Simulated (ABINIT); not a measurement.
# AlP (F-43m) in ABINIT: settings compared

The runs below take AlP through band structure, with LDA, PBEsol, r2SCAN.

Everything below comes from runs of ABINIT 10.8.3 (patched build). Logs are shortened: lines on timing, memory, paths and dates and some standing lists are left out, and cuts for length are marked. The log counts tension as positive stress, the text compression.

**What was measured.**

From a printed reference work, data compilation, for a bulk crystal of AlP at 4.2 K: band gap 2.505 eV (indirect).

The runs below are set against these values where they give the same quantity.

## (1) The structure

It takes space group F-43m (No. 216, cubic). The conventional cell has a = 5.451 Å, b = 5.451 Å, c = 5.451 Å, α = 90.00°, β = 90.00°, γ = 90.00°. Around P (site symmetry -43m) lie 4 Al at 2.36 Å. Around Al (site symmetry -43m) lie 4 P at 2.36 Å.

## (2) Band structure, LDA

run.abi

```
# Datasets: ground state, then fixed potential
ndtset 2

# Pseudopotentials
pp_dirpath "./"
pseudos "P.LDA_PW-JTH.xml, Al.LDA_PW-JTH.xml"

# Structure
acell 3*1.0 Angstrom
rprim
     0.0000000000     2.7255000000     2.7255000000
     2.7255000000     0.0000000000     2.7255000000
     2.7255000000     2.7255000000     0.0000000000
ntypat 2
znucl 15 13
natom 2
typat 1 2
xred
     0.7500000000     0.7500000000     0.7500000000
     0.0000000000     0.0000000000     0.0000000000

# Plane-wave basis
ecut 20.0
pawecutdg 40.0

# Exchange and correlation
ixc 7

# Bands and occupations
occopt 3
tsmear 0.05 eV

# SCF cycle
nstep 100

# Output
iomode 3
prtwf 0
prteig 0
prtebands 0
prtden1 1
prtvha1 1
prtvclmb1 1
prtpot1 1

# Dataset 1
kptopt1 1
ngkpt1 8 8 8
nshiftk1 1
shiftk1 0.0 0.0 0.0
nband1 8
tolvrs1 1.0e-9

# Dataset 2: bands along G-X-W-K-G-L-U-W-L-K
iscf2 -2
getden2 1
nband2 14
nbdbuf2 4
tolwfr2 1.0e-11
kptopt2 -9
ndivsm2 6
prteig2 1
kptbounds2
     0.0000000000     0.0000000000     0.0000000000
     0.5000000000     0.0000000000     0.5000000000
     0.5000000000     0.2500000000     0.7500000000
     0.3750000000     0.3750000000     0.7500000000
     0.0000000000     0.0000000000     0.0000000000
     0.5000000000     0.5000000000     0.5000000000
     0.6250000000     0.2500000000     0.6250000000
     0.5000000000     0.2500000000     0.7500000000
     0.5000000000     0.5000000000     0.5000000000
     0.3750000000     0.3750000000     0.7500000000
```

Potentials or basis: JTH PAW LDA v2.0.

Command:

```
> abinit run.abi > log 2>&1
```

run.abo:

```text
.Version 10.8.3 of ABINIT
 DATASET    1 : space group F-4 3 m (#216); Bravais cF (face-center cubic)
================================================================================
 Values of the parameters that define the memory need for DATASET  1.
     intxc =       0    ionmov =       0      iscf =      17    lmnmax =       8
     lnmax =       4     mgfft =      30  mpssoang =       2    mqgrid =    3001
     natom =       2  nloc_mem =       2    nspden =       1   nspinor =       1
    nsppol =       1      nsym =      24    n1xccc =       1    ntypat =       2
    occopt =       3   xclevel =       1
       mpw =        1185          nfft =       27000          nkpt =          29
 PAW method is used; the additional fine FFT grid is defined by:
   mgfftf=        45    nfftf =     91125
================================================================================
================================================================================

 DATASET    2 : space group F-4 3 m (#216); Bravais cF (face-center cubic)
================================================================================
 Values of the parameters that define the memory need for DATASET  2.
     intxc =       0    ionmov =       0      iscf =      -2    lmnmax =       8
     lnmax =       4     mgfft =      30  mpssoang =       2    mqgrid =    3001
     natom =       2  nloc_mem =       2    nspden =       1   nspinor =       1
    nsppol =       1      nsym =      24    n1xccc =       1    ntypat =       2
    occopt =       3   xclevel =       1
       mpw =        1203          nfft =       27000          nkpt =         103
 PAW method is used; the additional fine FFT grid is defined by:
   mgfftf=        45    nfftf =     91125
================================================================================
================================================================================

--------------------------------------------------------------------------------
------------- Echo of variables that govern the present computation ------------
--------------------------------------------------------------------------------
 -outvars: echo values of preprocessed input variables --------
            acell      1.8897261259E+00  1.8897261259E+00  1.8897261259E+00 Bohr
              amu      3.09737620E+01  2.69815390E+01
             ecut      2.00000000E+01 Hartree
           getden1          0
           getden2          1
             iscf1         17
             iscf2         -2
                       outvar_i_n : Printing only first  50 k-points.
              ixc           7
           jdtset        1    2
                       outvar_i_n : Printing only first  50 k-points.
           kptopt1          1
           kptopt2         -9
         kptrlatt        8    0    0      0    8    0      0    0    8
          kptrlen1     5.82706736E+01
          kptrlen2     3.00000000E+01
            natom           2
            nband1          8
            nband2         14
           nbdbuf1          0
           nbdbuf2          4
           ndtset           2
           ndivsm1          0
           ndivsm2          6
            ngfft          30      30      30
          ngfftdg          45      45      45
             nkpt1         29
             nkpt2        103
            nstep         100
             nsym          24
           ntypat           2
           occopt           3
        pawecutdg      4.00000000E+01 Hartree
        prtebands           0
           prteig1          0
           prteig2          1
           prtpot1          1
           prtpot2          0
         prtvclmb1          1
         prtvclmb2          0
           prtvha1          1
           prtvha2          0
            prtwf           0
            rprim      0.0000000000E+00  2.7255000000E+00  2.7255000000E+00
                       2.7255000000E+00  0.0000000000E+00  2.7255000000E+00
                       2.7255000000E+00  2.7255000000E+00  0.0000000000E+00
           shiftk1     0.00000000E+00  0.00000000E+00  0.00000000E+00
[... 253 lines left out ...]
         ecut(hartree)=     40.000   => boxcut(ratio)=   2.12177
--------------------------------------------------------------------------------

================================================================================
 Non-SCF case, kpt    1 (  0.00000  0.00000  0.00000), residuals and eigenvalues=
  9.59E-12  4.18E-12  3.11E-12  2.69E-12  2.95E-12  2.56E-12  3.06E-12  1.46E-12
  5.65E-12  1.74E-12  8.52E-13  3.52E-12  3.82E-12  1.16E-11
 -2.2704E-01  1.9724E-01  1.9724E-01  1.9724E-01  3.1260E-01  3.6179E-01
  3.6179E-01  3.6179E-01  5.2085E-01  5.2085E-01  5.6509E-01  6.4264E-01
  6.4264E-01  6.4264E-01
 Non-SCF case, kpt    2 (  0.02941  0.00000  0.02941), residuals and eigenvalues=
  2.16E-12  8.99E-12  5.05E-12  1.08E-12  7.70E-13  1.71E-12  8.65E-12  1.26E-12
  6.73E-12  5.93E-12  6.78E-12  1.26E-11  8.44E-11  2.78E-10
 -2.2656E-01  1.9402E-01  1.9607E-01  1.9607E-01  3.1602E-01  3.6023E-01
  3.6362E-01  3.6362E-01  5.1607E-01  5.2149E-01  5.6756E-01  6.4363E-01
[... 593 lines left out ...]
  4.7200E-01  4.7514E-01  5.4297E-01  5.5259E-01  7.2800E-01  7.5531E-01
  7.6287E-01  8.3313E-01
 Non-SCF case, kpt  102 (  0.38750  0.38750  0.72500), residuals and eigenvalues=
  3.35E-12  1.72E-12  2.54E-12  3.68E-12  2.76E-12  1.19E-12  3.40E-12  8.89E-12
  3.12E-12  4.27E-12  1.56E-07  4.84E-06  2.83E-06  1.23E-05
 -1.4224E-01  1.1506E-02  6.7940E-02  1.3569E-01  2.8649E-01  3.9717E-01
  4.9099E-01  4.9603E-01  5.3685E-01  5.5052E-01  7.4740E-01  7.7118E-01
  7.7450E-01  8.2071E-01
 Non-SCF case, kpt  103 (  0.37500  0.37500  0.75000), residuals and eigenvalues=
  2.01E-12  2.92E-12  3.69E-12  3.32E-12  3.70E-12  2.50E-12  3.03E-12  3.26E-12
  6.72E-12  3.92E-12  1.31E-06  1.10E-05  4.77E-05  1.71E-04
 -1.4064E-01  1.0295E-02  6.9102E-02  1.3268E-01  2.8184E-01  3.8142E-01
  5.0533E-01  5.1447E-01  5.3606E-01  5.5537E-01  7.4557E-01  7.7726E-01
  7.9489E-01  7.9964E-01

--- !ResultsGS
iteration_state: {dtset: 2, }
comment   : Summary of ground state results
lattice_vectors:
- [  0.0000000,   5.1504486,   5.1504486, ]
- [  5.1504486,   0.0000000,   5.1504486, ]
- [  5.1504486,   5.1504486,   0.0000000, ]
lattice_lengths: [   7.28383,    7.28383,    7.28383, ]
lattice_angles: [ 60.000,  60.000,  60.000, ] # degrees, (23, 13, 12)
lattice_volume:   2.7325314E+02
convergence: {deltae:  0.000E+00, res2:  0.000E+00, residm:  9.971E-12, diffor:  0.000E+00, }
etotal    :  -8.88336124E+00
entropy   :   0.00000000E+00
fermie    :   2.24023884E-01
cartesian_stress_tensor: null
pressure_GPa: null
xred      :
- [  7.5000E-01,   7.5000E-01,   7.5000E-01,  P]
- [  0.0000E+00,   0.0000E+00,   0.0000E+00, Al]
cartesian_forces: null
force_length_stats: {min: null, max: null, mean: null, }
...

 Integrated electronic density in atomic spheres:
 ------------------------------------------------
 Atom  Sphere_radius  Integrated_density
    1        1.60765          1.62827272
    2        1.90363          0.78943314

================================================================================

 ----iterations are completed or convergence reached----

 Mean square residual over all n,k,spin=   42.808E-13; max=  99.711E-13
 reduced coordinates (array xred) for    2 atoms
       0.750000000000      0.750000000000      0.750000000000
       0.000000000000      0.000000000000      0.000000000000

 cartesian coordinates (angstrom) at end:
    1      4.08825000000000     4.08825000000000     4.08825000000000
    2      0.00000000000000     0.00000000000000     0.00000000000000
 length scales=  1.889726125908  1.889726125908  1.889726125908 bohr
              =  1.000000000000  1.000000000000  1.000000000000 angstroms
 Eigenvalues (hartree) for nkpt= 103  k points:
 kpt#   1, nband= 14, wtk=  1.00000, kpt=  0.0000  0.0000  0.0000 (reduced coord)
  -0.22704    0.19724    0.19724    0.19724    0.31260    0.36179    0.36179    0.36179
   0.52085    0.52085    0.56509    0.64264    0.64264    0.64264
 kpt#   2, nband= 14, wtk=  1.00000, kpt=  0.0294  0.0000  0.0294 (reduced coord)
  -0.22656    0.19402    0.19607    0.19607    0.31602    0.36023    0.36362    0.36362
   0.51607    0.52149    0.56756    0.64363    0.64363    0.64575
 kpt#   3, nband= 14, wtk=  1.00000, kpt=  0.0588  0.0000  0.0588 (reduced coord)
  -0.22513    0.18536    0.19270    0.19270    0.32517    0.35579    0.36889    0.36889
   0.50368    0.52329    0.57483    0.64656    0.64656    0.65345
 kpt#   4, nband= 14, wtk=  1.00000, kpt=  0.0882  0.0000  0.0882 (reduced coord)
  -0.22276    0.17319    0.18759    0.18759    0.33765    0.34906    0.37718    0.37718
   0.48747    0.52623    0.58636    0.65142    0.65142    0.66310
 kpt#   5, nband= 14, wtk=  1.00000, kpt=  0.1176  0.0000  0.1176 (reduced coord)
  -0.21946    0.15909    0.18126    0.18126    0.34076    0.35083    0.38792    0.38792
   0.47124    0.53045    0.60140    0.65819    0.65819    0.67333
 kpt#   6, nband= 14, wtk=  1.00000, kpt=  0.1471  0.0000  0.1471 (reduced coord)
  -0.21526    0.14401    0.17422    0.17422    0.33152    0.36145    0.40059    0.40059
[... 278 lines left out ...]
  -0.15185    0.00539    0.09342    0.14831    0.30705    0.40622    0.43325    0.46980
   0.55597    0.56533    0.67270    0.73344    0.73437    0.82471
 kpt# 100, nband= 14, wtk=  1.00000, kpt=  0.4125  0.4125  0.6750 (reduced coord)
  -0.14830    0.00884    0.08083    0.14364    0.29938    0.41739    0.45219    0.46336
   0.54973    0.55801    0.69917    0.74535    0.74918    0.83894
 kpt# 101, nband= 14, wtk=  1.00000, kpt=  0.4000  0.4000  0.7000 (reduced coord)
  -0.14496    0.01114    0.07191    0.13938    0.29240    0.41152    0.47200    0.47514
   0.54297    0.55259    0.72800    0.75531    0.76287    0.83313
 kpt# 102, nband= 14, wtk=  1.00000, kpt=  0.3875  0.3875  0.7250 (reduced coord)
  -0.14224    0.01151    0.06794    0.13569    0.28649    0.39717    0.49099    0.49603
   0.53685    0.55052    0.74740    0.77118    0.77450    0.82071
 kpt# 103, nband= 14, wtk=  1.00000, kpt=  0.3750  0.3750  0.7500 (reduced coord)
  -0.14064    0.01029    0.06910    0.13268    0.28184    0.38142    0.50533    0.51447
   0.53606    0.55537    0.74557    0.77726    0.79489    0.79964

== END DATASET(S) ==============================================================
================================================================================

 -outvars: echo values of variables after computation  --------
            acell      1.8897261259E+00  1.8897261259E+00  1.8897261259E+00 Bohr
           etotal1    -8.8833612441E+00
            fcart1    -1.0210902301E-31 -1.0210902301E-31  3.0632706904E-31
                       1.0210902301E-31  1.0210902301E-31 -3.0632706904E-31
            rprim      0.0000000000E+00  2.7255000000E+00  2.7255000000E+00
                       2.7255000000E+00  0.0000000000E+00  2.7255000000E+00
                       2.7255000000E+00  2.7255000000E+00  0.0000000000E+00
           strten1     3.1835254169E-05  3.1835254169E-05  3.1835254169E-05
                       0.0000000000E+00  0.0000000000E+00  0.0000000000E+00
           xangst      4.0882500000E+00  4.0882500000E+00  4.0882500000E+00
                       0.0000000000E+00  0.0000000000E+00  0.0000000000E+00
             xred      7.5000000000E-01  7.5000000000E-01  7.5000000000E-01
                       0.0000000000E+00  0.0000000000E+00  0.0000000000E+00
 Calculation completed.
```

Wall time 26 s (1 thread of Arm Neoverse V1, shared host); peak memory 0.1 GiB.

Results:

* Free energy: -241.7286 eV
* Pressure: -0.9 GPa
* Band gap on the k mesh: 1.44 eV, indirect (least direct gap 3.14 eV)
* Band gap along the path: 1.44 eV, indirect (least direct gap 3.14 eV)
* Valence electrons inside the program's atomic spheres: P 1.63; Al 0.79

Levels at the corners of the path, in eV from the valence-band top:
```csv
point,band 1,band 2,band 3,band 4,band 5,band 6,band 7,band 8,band 9
Γ,-11.55,0.00,0.00,0.00,3.14,4.48,4.48,4.48,8.81
X,-9.16,-5.38,-2.13,-2.13,1.44,2.33,10.93,10.93,11.87
W,-9.11,-4.98,-3.23,-2.87,4.23,5.86,6.02,6.27,11.14
K,-9.19,-5.09,-3.49,-1.76,2.30,5.01,8.38,8.63,9.22
Γ,-11.55,0.00,0.00,0.00,3.14,4.48,4.48,4.48,8.81
L,-9.84,-5.61,-0.77,-0.77,2.68,4.74,4.74,8.09,11.47
U,-9.19,-5.09,-3.49,-1.76,2.30,5.01,8.38,8.63,9.22
W,-9.11,-4.98,-3.23,-2.87,4.23,5.86,6.02,6.27,11.14
L,-9.84,-5.61,-0.77,-0.77,2.68,4.74,4.74,8.09,11.47
K,-9.19,-5.09,-3.49,-1.76,2.30,5.01,8.38,8.63,9.22
```

## (3) Band structure, PBEsol

Edit run.abi of step 2 so:

```diff
@@ -5,3 +5,3 @@
 pp_dirpath "./"
-pseudos "P.LDA_PW-JTH.xml, Al.LDA_PW-JTH.xml"
+pseudos "P.GGA_PBE-JTH.xml, Al.GGA_PBE-JTH.xml"
 
@@ -24,5 +24,6 @@
 pawecutdg 40.0
+pawxcdev 0
 
 # Exchange and correlation
-ixc 7
+ixc -116133
```

Potentials or basis: JTH PAW PBE v2.0.

Command:

```
> abinit run.abi > log 2>&1
```

Wall time 32 s (1 thread of Arm Neoverse V1, shared host); peak memory 0.13 GiB.

The run converged. Its results:

```yaml
Free_energy: -239.5390 eV
Pressure: 1.2 GPa
Band_gap_on_the_k_mesh: 1.42 eV, indirect (least direct gap 3.23 eV)
Band_gap_along_the_path: 1.42 eV, indirect (least direct gap 3.23 eV)
Valence_electrons_inside_the_program's_atomic_spheres: P 1.61; Al 0.77
```

Levels at the corners of the path, in eV from the valence-band top:
```tsv
point	band 1	band 2	band 3	band 4	band 5	band 6	band 7	band 8
Γ	-11.57	0.00	0.00	0.00	3.23	4.51	4.51	4.51
X	-9.18	-5.37	-2.14	-2.14	1.42	2.36	11.02	11.02
W	-9.13	-4.96	-3.25	-2.89	4.22	5.92	6.05	6.30
K	-9.21	-5.08	-3.51	-1.77	2.31	5.04	8.42	8.70
Γ	-11.57	0.00	0.00	0.00	3.23	4.51	4.51	4.51
L	-9.86	-5.62	-0.77	-0.77	2.74	4.74	4.74	8.09
U	-9.21	-5.08	-3.51	-1.77	2.31	5.04	8.42	8.70
W	-9.13	-4.96	-3.25	-2.89	4.22	5.92	6.05	6.30
L	-9.86	-5.62	-0.77	-0.77	2.74	4.74	4.74	8.09
K	-9.21	-5.08	-3.51	-1.77	2.31	5.04	8.42	8.70
```

Caveat: the PAW data sets were made with another functional, which shifts forces and pressure a little.

(Continued in part 2 of 2.)
